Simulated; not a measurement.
Mn3Si:

```
Mn Si
1.0
     0.00000    2.86100    2.86100
     2.86100    0.00000    2.86100
     2.86100    2.86100    0.00000
Mn Si
3 1
Cartesian
  4.2915 4.2915 4.2915
  1.4305 1.4305 1.4305
  2.8610 2.8610 2.8610
  0.0000 0.0000 0.0000
```

Base run:

```yaml
Program: an electronic-structure code
Functional: PBE
Potentials_or_basis: built-in PAW
Cutoff: "420 eV (not typed: the program's choice for these potentials)"
k_mesh: 8 × 8 × 8
Occupations: fermi-dirac, width 0.05 eV
Spin: no spin polarisation
```

Its results: band gap on the k mesh none (metal or under the smearing width); pressure -17.5 GPa.

Task: The run is repeated on the same cell with these changes: spin from no spin polarisation to collinear spin, random start. What comes out?

Result: Band gap on the k mesh none (metal or under the smearing width); pressure -8.1 GPa; net moment 1.01 μB per cell; site moments Mn -0.84, +2.59; Si +0.04 μB.

Caveats: the starting moments weren't kept (some runs).

Run times: of two timed runs behind this (PBE single point; inputs of 4 atoms), the shorter took 2.2 s of wall time and the longer 27 s, on 2 threads of Arm Neoverse N1. The hosts were shared with other jobs. The program was a development build.
